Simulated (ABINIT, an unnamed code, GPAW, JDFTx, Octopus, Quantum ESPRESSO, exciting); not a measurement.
## One calculation of SiTe2, 7 ways

```
Te Si
1.0
     3.80047    0.00000    0.00000
    -1.90024    3.29130    0.00000
     0.00000    0.00000    7.07909
Te Si
2 1
Direct
  0.66667 0.33333 0.22659
  0.33333 0.66667 0.77341
  0.00000 0.00000 0.00000
```

The cell comes from a database or a generator and needn't be the stable form of this composition.

Alike in all runs: task single point; functional PBEsol; k mesh 8 × 8 × 4; occupations fermi-dirac, width 0.05 eV; no spin polarisation; no spin-orbit coupling. Pressure is positive in compression and, in plane waves, holds the error of the finite cutoff.

```json
{"program and potentials": "Octopus, pseudodojo_pbesol (PseudoDojo 0.4, PBEsol)", "plane-wave cutoff (eV)": "-", "notes": "12 valence electrons an atom on average", "pressure (GPa)": "-", "largest force (eV/Å)": "0.105"}
{"program and potentials": "ABINIT, PseudoDojo NC SR PBEsol v0.4.1 standard", "plane-wave cutoff (eV)": "1088", "notes": "12 valence electrons an atom on average", "pressure (GPa)": "-1.40", "largest force (eV/Å)": "0.105"}
{"program and potentials": "unnamed code, all-electron LAPW, scalar-relativistic", "plane-wave cutoff (eV)": "-", "notes": "-", "pressure (GPa)": "-1.54", "largest force (eV/Å)": "0.080"}
{"program and potentials": "Quantum ESPRESSO, GBRV 1.5 PBEsol", "plane-wave cutoff (eV)": "612", "notes": "5.33 valence electrons an atom on average", "pressure (GPa)": "-1.42", "largest force (eV/Å)": "0.109"}
{"program and potentials": "exciting, all-electron LAPW+lo, shipped species files, valence relativity iora*", "plane-wave cutoff (eV)": "-", "notes": "-", "pressure (GPa)": "-", "largest force (eV/Å)": "0.124"}
{"program and potentials": "GPAW, PAW data sets generated for this functional", "plane-wave cutoff (eV)": "600", "notes": "5.33 valence electrons an atom on average", "pressure (GPa)": "-1.72", "largest force (eV/Å)": "0.063"}
{"program and potentials": "JDFTx, PseudoDojo-SR-PBEsol-0.4.1-standard with smoothed tails", "plane-wave cutoff (eV)": "1088", "notes": "12 valence electrons an atom on average", "pressure (GPa)": "-1.41", "largest force (eV/Å)": "0.105"}
```

Force on atom 1 (Te), eV/Å:

| program and potentials | x | y | z |
| --- | --- | --- | --- |
| Octopus, pseudodojo_pbesol (PseudoDojo 0.4, PBEsol) | 0.000 | 0.000 | 0.105 |
| ABINIT, PseudoDojo NC SR PBEsol v0.4.1 standard | 0.000 | 0.000 | 0.105 |
| unnamed code, all-electron LAPW, scalar-relativistic | 0.000 | 0.000 | 0.080 |
| Quantum ESPRESSO, GBRV 1.5 PBEsol | 0.000 | 0.000 | 0.109 |
| exciting, all-electron LAPW+lo, shipped species files, valence relativity iora* | 0.000 | 0.000 | 0.124 |
| GPAW, PAW data sets generated for this functional | 0.000 | 0.000 | 0.063 |
| JDFTx, PseudoDojo-SR-PBEsol-0.4.1-standard with smoothed tails | 0.000 | 0.000 | 0.105 |

The pressure spans -1.72 (GPAW, PAW data sets generated for this functional) to -1.40 GPa (ABINIT, PseudoDojo NC SR PBEsol v0.4.1 standard), with all-electron results at -1.54.

The functional is the same throughout but for its coding, so the spread measures potentials, basis and numerics; runs on potential files found faulty are left out.

Wall times with 3 atoms in the input: PBEsol single point in the unnamed code, 7.7 s on 2 threads. Each time covers all that its run computed. The hosts were shared, so the times are rough. The unnamed code was a development build. Quantum ESPRESSO was version 7.5.
